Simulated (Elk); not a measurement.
Crystal: AlN.

```
Al N
1.0
     0.00000    2.18399    2.18399
     2.18399    0.00000    2.18399
     2.18399    2.18399    0.00000
Al N
1 1
Direct
  0.00000 0.00000 0.00000
  0.25000 0.25000 0.25000
```

Measurements of this composition are mostly on another form, of space group No. 186.

Base run:

| Property | Result |
| --- | --- |
| Program | Elk 11.2.3 (patched build) |
| Functional | PBE |
| Potentials or basis | APW+lo converged |
| rgkmax | 10 |
| k mesh | 10 × 10 × 10 |
| Occupations | fermi-dirac, width 0.05 eV |
| Spin | no spin polarisation |

Its results: band gap on the k mesh 3.32 eV, indirect (least direct gap 4.19 eV).

Q: The run is repeated on the same cell with these changes: functional from PBE to PBEsol. What comes out?

A: Band gap on the k mesh 3.19 eV, indirect (least direct gap 4.13 eV).

A k mesh can miss the band edges.

Not every run made on this cell is shown here.

Time and hardware: of two timed runs behind this (inputs of 2 atoms), the shorter took 2 min of wall time and the longer 3.4 min, on 2 to 4 threads of AMD EPYC 9R45 (Zen 5) or Intel Xeon at 2.5 GHz (Skylake/Cascade Lake). The hosts were shared with other jobs.
